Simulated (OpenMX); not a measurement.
# AlN (P1) in OpenMX: convergence with VNA

Aim: find how far VNA must go before the results for AlN settle, at PBE. This setting moves, with any that are tied to it; all else stays.

Program: OpenMX 3.8.5. These are calculated values, not measurements. Logs are shortened: lines on timing, memory, paths and dates and some standing lists are left out, and cuts for length are marked.

### Step 1. The cell of the first run

The typed cell holds 4 atoms: a = 3.113 Å, b = 3.113 Å, c = 4.981 Å, α = 90.00°, β = 90.00°, γ = 120.00°.

The cell isn't the ideal one: atoms moved at random, drawn with an rms of 0.02 Å.

### Step 2. With VNA 1 3

Contents of AlN.dat:

```
System.CurrrentDirectory             ./
System.Name                          AlN
DATA.PATH                            ./DFT_DATA13
level.of.stdout                      1
level.of.fileout                     0
Species.Number                       2
<Definition.of.Atomic.Species
  Al  Al7.0-s2p1d1           Al_PBE13
  N   N6.0-s2p2              N_PBE13
Definition.of.Atomic.Species>

Atoms.Number                         4
Atoms.SpeciesAndCoordinates.Unit     FRAC
<Atoms.SpeciesAndCoordinates
    1  Al    0.6639220000    0.3292740000    0.5005710000   1.500  1.500
    2  Al    0.3398840000    0.6720940000   -0.0013810000   1.500  1.500
    3  N     0.6659040000    0.3390530000    0.8791060000   2.500  2.500
    4  N     0.3414320000    0.6683350000    0.3831610000   2.500  2.500
Atoms.SpeciesAndCoordinates>

Atoms.UnitVectors.Unit               Ang
<Atoms.UnitVectors
     3.1130000000    0.0000000000    0.0000000000
    -1.5565000000    2.6959370820    0.0000000000
     0.0000000000    0.0000000000    4.9810000000
Atoms.UnitVectors>

scf.XcType                           GGA-PBE
scf.SpinPolarization                 off
scf.ElectronicTemperature            580.226
scf.energycutoff                     400.0
scf.maxIter                          100
scf.EigenvalueSolver                 band
scf.Kgrid                            7 7 5
scf.Mixing.Type                      rmm-diisk
scf.Init.Mixing.Weight               0.05
scf.Min.Mixing.Weight                0.001
scf.Max.Mixing.Weight                0.3
scf.Mixing.History                   25
scf.Mixing.StartPulay                8
scf.criterion                        1.0e-8
scf.stress.tensor                    on
MD.Type                              nomd
scf.BufferL.VNA                      1
scf.RadialF.VNA                      3
```

Potentials or basis: OpenMX 2013 PBE set, Al7.0-s2p1d1, N6.0-s2p2, grid cutoff 400 Ry.

Started as:

```bash
openmx AlN.dat -nt 1 > AlN.std
```

Run time: 66 s. Hardware: 1 thread of Arm Neoverse V1, shared host; peak memory 0.55 GiB.

What came out:

```yaml
Free_energy: -683.8826 eV
Pressure: 14.0 GPa
Largest_force: 0.508 eV/Å
Band_gap_on_the_k_mesh: 4.68 eV, direct
Mulliken_charges: Al +0.93; N -0.93, -0.92 e
```

### Step 3. With VNA 2 4

Changes to AlN.dat since step 2:

```diff
@@ -43,3 +43,3 @@
 MD.Type                              nomd
-scf.BufferL.VNA                      1
-scf.RadialF.VNA                      3
+scf.BufferL.VNA                      2
+scf.RadialF.VNA                      4
```

Potentials or basis: OpenMX 2013 PBE set, Al7.0-s2p1d1, N6.0-s2p2, grid cutoff 400 Ry.

Started as:

```bash
openmx AlN.dat -nt 1 > AlN.std
```

Wall time 67 s (1 thread of Arm Neoverse V1, shared host); peak memory 0.55 GiB.

What came out:

* Free energy: -684.5669 eV
* Pressure: 8.4 GPa
* Largest force: 0.507 eV/Å
* Band gap on the k mesh: 4.66 eV, direct
* Mulliken charges: Al +0.81; N -0.82, -0.81 e

### Step 4. With VNA 3 6

Changes to AlN.dat since step 3:

```diff
@@ -43,3 +43,3 @@
 MD.Type                              nomd
-scf.BufferL.VNA                      2
-scf.RadialF.VNA                      4
+scf.BufferL.VNA                      3
+scf.RadialF.VNA                      6
```

Started as:

```bash
openmx AlN.dat -nt 1 > AlN.std
```

Run time: 69 s. Hardware: 1 thread of Arm Neoverse V1, shared host; peak memory 0.57 GiB.

What came out:

| Quantity | Value |
| --- | --- |
| Free energy | -685.0092 eV |
| Pressure | 5.8 GPa |
| Largest force | 0.541 eV/Å |
| Band gap on the k mesh | 4.96 eV, direct |
| Mulliken charges | Al +0.78; N -0.78 e |

### Step 5. With VNA 4 8

Changes to AlN.dat since step 4:

```diff
@@ -43,3 +43,3 @@
 MD.Type                              nomd
-scf.BufferL.VNA                      3
-scf.RadialF.VNA                      6
+scf.BufferL.VNA                      4
+scf.RadialF.VNA                      8
```

Started as:

```bash
openmx AlN.dat -nt 1 > AlN.std
```

Wall time 70 s (1 thread of Arm Neoverse V1, shared host); peak memory 0.58 GiB.

What came out:

- Free energy: -685.1564 eV
- Pressure: 4.5 GPa
- Largest force: 0.558 eV/Å
- Band gap on the k mesh: 4.87 eV, direct
- Mulliken charges: Al +0.77, +0.78; N -0.78, -0.77 e

### Step 6. With VNA 5 10

Changes to AlN.dat since step 5:

```diff
@@ -43,3 +43,3 @@
 MD.Type                              nomd
-scf.BufferL.VNA                      4
-scf.RadialF.VNA                      8
+scf.BufferL.VNA                      5
+scf.RadialF.VNA                      10
```

Potentials or basis: OpenMX 2013 PBE set, Al7.0-s2p1d1, N6.0-s2p2, grid cutoff 400 Ry.

Started as:

```bash
openmx AlN.dat -nt 1 > AlN.std
```

It took 80 s on 1 thread of Arm Neoverse V1, shared host; peak memory 0.63 GiB.

What came out:

* Free energy: -685.1646 eV
* Pressure: 4.1 GPa
* Largest force: 0.552 eV/Å
* Band gap on the k mesh: 4.82 eV, direct
* Mulliken charges: Al +0.77; N -0.77 e

### Step 7. With VNA 6 12

Changes to AlN.dat since step 6:

```diff
@@ -43,3 +43,3 @@
 MD.Type                              nomd
-scf.BufferL.VNA                      5
-scf.RadialF.VNA                      10
+scf.BufferL.VNA                      6
+scf.RadialF.VNA                      12
```

Started as:

```bash
openmx AlN.dat -nt 1 > AlN.std
```

It took 84 s on 1 thread of Arm Neoverse V1, shared host; peak memory 0.68 GiB.

Results:

```
Free energy            : -685.1444 eV
Pressure               : 4.3 GPa
Largest force          : 0.543 eV/Å
Band gap on the k mesh : 4.85 eV, direct
Mulliken charges       : Al +0.77; N -0.77 e
```

### Step 8. With VNA 6 16

Changes to AlN.dat since step 7:

```diff
@@ -44,2 +44,2 @@
 scf.BufferL.VNA                      6
-scf.RadialF.VNA                      12
+scf.RadialF.VNA                      16
```

Potentials or basis: OpenMX 2013 PBE set, Al7.0-s2p1d1, N6.0-s2p2, grid cutoff 400 Ry.

Started as:

```bash
openmx AlN.dat -nt 1 > AlN.std
```

AlN.out:

```text
Required cutoff energy (Ryd) for 3D-grids = 400.0000
      Used cutoff energy (Ryd) for 3D-grids = 389.3880, 389.3880, 401.0250
  Num. of grids of a-, b-, and c-axes = 32, 32, 60

  Num.Grid1.    32
  Num.Grid2.    32
  Num.Grid3.    60

  Cell_Volume =    282.099243889140 (Bohr^3)
  GridVol     =      0.004591459048 (Bohr^3)
  Cell vectors (bohr) of the grid cell (gtv)
    gtv_a =  0.183834906326,  0.000000000000,  0.000000000000
    gtv_b = -0.091917453163,  0.159205698982,  0.000000000000
    gtv_c =  0.000000000000,  0.000000000000,  0.156878752485
    |gtv_a| =  0.183834906326
    |gtv_b| =  0.183834906327
    |gtv_c| =  0.156878752485

***********************************************************

***********************************************************
                  SCF history at MD= 1
***********************************************************

   SCF=   1  NormRD=  1.000000000000  Uele= -9.159057050466
   SCF=   2  NormRD=  3.220014886559  Uele= -8.977183170154
   SCF=   3  NormRD=  3.187010108372  Uele= -8.965422499808
   SCF=   4  NormRD=  1.635755316766  Uele= -8.411084106217
   SCF=   5  NormRD=  0.752657756433  Uele= -8.044989267445
   SCF=   6  NormRD=  0.504959146170  Uele= -7.916914986445
   SCF=   7  NormRD=  0.370589568097  Uele= -7.868448049240
   SCF=   8  NormRD=  0.270374330753  Uele= -7.846016411579
   SCF=   9  NormRD=  0.026157351275  Uele= -7.812332807051
   SCF=  10  NormRD=  0.003788781667  Uele= -7.804847540659
   SCF=  11  NormRD=  0.000542901863  Uele= -7.804277129066
   SCF=  12  NormRD=  0.000092934719  Uele= -7.804440557161
   SCF=  13  NormRD=  0.000035445745  Uele= -7.804463218048
   SCF=  14  NormRD=  0.000011941365  Uele= -7.804463421817
   SCF=  15  NormRD=  0.000001153647  Uele= -7.804460112705
   SCF=  16  NormRD=  0.000000242889  Uele= -7.804459790595
   SCF=  17  NormRD=  0.000000058985  Uele= -7.804459726662
   SCF=  18  NormRD=  0.000000002263  Uele= -7.804459705208
   SCF=  19  NormRD=  0.000000000182  Uele= -7.804459706046

***********************************************************
        Total energy (Hartree) at MD = 1
***********************************************************

  Uele.         -7.804459706046

  Ukin.         16.901903811364
  UH0.        -479.704898744051
  UH1.           0.099768066532
  Una.         -17.441611840156
  Unl.           0.509564989585
  Uxc0.         -4.016449014666
  Uxc1.         -4.016449014666
  Ucore.       462.489410423363
  Uhub.          0.000000000000
  Ucs.           0.000000000000
  Uzs.           0.000000000000
  Uzo.           0.000000000000
  Uef.           0.000000000000
  UvdW           0.000000000000
  Utot.        -25.178761322695

  Note:

  Utot = Ukin+UH0+UH1+Una+Unl+Uxc0+Uxc1+Ucore+Uhub+Ucs+Uzs+Uzo+Uef+UvdW

  Uene:   band energy
  Ukin:   kinetic energy
  UH0:    electric part of screened Coulomb energy
  UH1:    difference electron-electron Coulomb energy
  Una:    neutral atom potential energy
  Unl:    non-local potential energy
  Uxc0:   exchange-correlation energy for alpha spin
  Uxc1:   exchange-correlation energy for beta spin
  Ucore:  core-core Coulomb energy
  Uhub:   LDA+U energy
  Ucs:    constraint energy for spin orientation
  Uzs:    Zeeman term for spin magnetic moment
  Uzo:    Zeeman term for orbital magnetic moment
  Uef:    electric energy by electric field
  UvdW:   semi-empirical vdW energy
[... 53 lines left out ...]

   kloop=122
   k1=   0.00000 k2=  -0.00000 k3=   0.00000

    1   -0.85497910900686  -0.85497910900686
    2   -0.77379828986266  -0.77379828986266
    3   -0.51520904771692  -0.51520904771692
    4   -0.32815450619912  -0.32815450619912
    5   -0.32302995338664  -0.32302995338664
    6   -0.30387491249510  -0.30387491249510
    7   -0.30059445463854  -0.30059445463854
    8   -0.29227586186963  -0.29227586186963
    9   -0.11408172739873  -0.11408172739873
   10   -0.02486819498892  -0.02486819498892
   11    0.12625838800138   0.12625838800138
   12    0.13213133872403   0.13213133872403
   13    0.13600483137329   0.13600483137329
   14    0.21594031238285   0.21594031238285
   [... 22 higher levels ...]

***********************************************************
                   Mulliken populations
***********************************************************

  Total spin moment (muB)   0.000000000

                    Up spin      Down spin     Sum           Diff
      1   Al      1.115530616  1.115530616   2.231061233   0.000000000
      2   Al      1.113350283  1.113350283   2.226700566   0.000000000
      3    N      2.886462545  2.886462545   5.772925090   0.000000000
      4    N      2.884656556  2.884656556   5.769313111   0.000000000

 Sum of MulP: up   =     8.00000 down          =     8.00000
              total=    16.00000 ideal(neutral)=    16.00000

  Decomposed Mulliken populations

    1   Al          Up spin      Down spin     Sum           Diff
            multiple
  s           0    0.255083854  0.255083854   0.510167708   0.000000000
   sum over m      0.255083854  0.255083854   0.510167708   0.000000000
  s           1    0.024530386  0.024530386   0.049060772   0.000000000
   sum over m      0.024530386  0.024530386   0.049060772   0.000000000
   sum over m+mul  0.279614240  0.279614240   0.559228480   0.000000000
  px          0    0.190518114  0.190518114   0.381036227   0.000000000
  py          0    0.191232689  0.191232689   0.382465377   0.000000000
  pz          0    0.182082368  0.182082368   0.364164736   0.000000000
   sum over m      0.563833170  0.563833170   1.127666341   0.000000000
   sum over m+mul  0.563833170  0.563833170   1.127666341   0.000000000
  d3z^2-r^2   0    0.064797311  0.064797311   0.129594621   0.000000000
  dx^2-y^2    0    0.057264229  0.057264229   0.114528458   0.000000000
  dxy         0    0.058231436  0.058231436   0.116462871   0.000000000
  dxz         0    0.045188173  0.045188173   0.090376346   0.000000000
  dyz         0    0.046602057  0.046602057   0.093204114   0.000000000
   sum over m      0.272083206  0.272083206   0.544166412   0.000000000
   sum over m+mul  0.272083206  0.272083206   0.544166412   0.000000000

    2   Al          Up spin      Down spin     Sum           Diff
            multiple
  s           0    0.258428202  0.258428202   0.516856405   0.000000000
   sum over m      0.258428202  0.258428202   0.516856405   0.000000000
  s           1    0.023609511  0.023609511   0.047219022   0.000000000
   sum over m      0.023609511  0.023609511   0.047219022   0.000000000
   sum over m+mul  0.282037713  0.282037713   0.564075427   0.000000000
  px          0    0.190865464  0.190865464   0.381730928   0.000000000
  py          0    0.190668654  0.190668654   0.381337308   0.000000000
  pz          0    0.182593387  0.182593387   0.365186773   0.000000000
   sum over m      0.564127505  0.564127505   1.128255009   0.000000000
   sum over m+mul  0.564127505  0.564127505   1.128255009   0.000000000
  d3z^2-r^2   0    0.063989968  0.063989968   0.127979936   0.000000000
  dx^2-y^2    0    0.057172804  0.057172804   0.114345608   0.000000000
  dxy         0    0.057093521  0.057093521   0.114187043   0.000000000
  dxz         0    0.044576563  0.044576563   0.089153126   0.000000000
  dyz         0    0.044352209  0.044352209   0.088704418   0.000000000
   sum over m      0.267185065  0.267185065   0.534370131   0.000000000
   sum over m+mul  0.267185065  0.267185065   0.534370131   0.000000000

    3    N          Up spin      Down spin     Sum           Diff
            multiple
  s           0    0.805076512  0.805076512   1.610153025   0.000000000
   sum over m      0.805076512  0.805076512   1.610153025   0.000000000
  s           1    0.001904427  0.001904427   0.003808854   0.000000000
   sum over m      0.001904427  0.001904427   0.003808854   0.000000000
   sum over m+mul  0.806980940  0.806980940   1.613961879   0.000000000
  px          0    0.698754797  0.698754797   1.397509593   0.000000000
  py          0    0.697714638  0.697714638   1.395429276   0.000000000
  pz          0    0.700326749  0.700326749   1.400653498   0.000000000
   sum over m      2.096796184  2.096796184   4.193592367   0.000000000
  px          1   -0.005016065 -0.005016065  -0.010032131   0.000000000
  py          1   -0.005031966 -0.005031966  -0.010063932   0.000000000
  pz          1   -0.007266547 -0.007266547  -0.014533094   0.000000000
[... 6 lines left out ...]
   sum over m      0.805011461  0.805011461   1.610022923   0.000000000
  s           1    0.001766614  0.001766614   0.003533228   0.000000000
   sum over m      0.001766614  0.001766614   0.003533228   0.000000000
   sum over m+mul  0.806778075  0.806778075   1.613556151   0.000000000
  px          0    0.699061589  0.699061589   1.398123178   0.000000000
  py          0    0.697245454  0.697245454   1.394490909   0.000000000
  pz          0    0.698622284  0.698622284   1.397244568   0.000000000
   sum over m      2.094929327  2.094929327   4.189858655   0.000000000
  px          1   -0.004943682 -0.004943682  -0.009887364   0.000000000
  py          1   -0.005111275 -0.005111275  -0.010222550   0.000000000
  pz          1   -0.006995890 -0.006995890  -0.013991780   0.000000000
   sum over m     -0.017050847 -0.017050847  -0.034101694   0.000000000
   sum over m+mul  2.077878480  2.077878480   4.155756961   0.000000000

***********************************************************
       xyz-coordinates (Ang) and forces (Hartree/Bohr)
***********************************************************

<coordinates.forces
  4
    1    Al     1.55427   0.88770   2.49334   0.007023152258  0.005498899883 -0.002675597712
    2    Al     0.01194   1.81192   4.97412  -0.006747001513 -0.000459225799  0.003449701635
    3     N     1.54522   0.91407   4.37883   0.007581074357 -0.001168353626  0.005177210357
    4     N     0.02261   1.80179   1.90852  -0.007814726357 -0.003875994501 -0.005956949395
coordinates.forces>

***********************************************************
       Fractional coordinates of the final structure
***********************************************************

     1     Al     0.66392200000000   0.32927400000000   0.50057100000000
     2     Al     0.33988400000000   0.67209400000000   0.99861900000000
     3      N     0.66590400000000   0.33905300000000   0.87910600000000
     4      N     0.34143200000000   0.66833500000000   0.38316100000000
```

Run time: 86 s. Hardware: 1 thread of Arm Neoverse V1, shared host; peak memory 0.72 GiB.

Results:

```
Free energy            : -685.1490 eV
Pressure               : 4.3 GPa
Largest force          : 0.543 eV/Å
Band gap on the k mesh : 4.85 eV, direct
Mulliken charges       : Al +0.77; N -0.77 e
```

### Step 9. Result

```tsv
VNA	energy less the tightest run, at zero smearing (meV/atom)	pressure (GPa)	largest force (eV/Å)	gap on the mesh (eV)	SCF cycles	CPU time (s)	peak memory (GiB)
1 3	316.60	13.96	0.508	4.684	19	66	0.55
2 4	145.52	8.39	0.507	4.665	19	67	0.55
3 6	34.95	5.80	0.541	4.961	19	69	0.57
4 8	-1.84	4.48	0.558	4.868	19	70	0.58
5 10	-3.91	4.09	0.552	4.821	19	80	0.63
6 12	1.15	4.32	0.543	4.852	19	84	0.68
6 16	0.00	4.32	0.543	4.849	19	86	0.72
```

Against the tightest run, the pressure stays within 0.1 GPa from 6 12 on; the largest force stays within 0.005 eV/Å from 6 12 on; the gap on the mesh stays within 0.01 eV from 6 12 on. Not settled before the last step: the energy (to 1 meV/atom). The tightest run that finished is the yardstick and may itself not be fully converged.

Caveats: an odd mesh through Γ misses points on the zone boundary, where band edges often lie; the basis of atomic orbitals isn't converged, which shifts pressures, moduli and gaps.
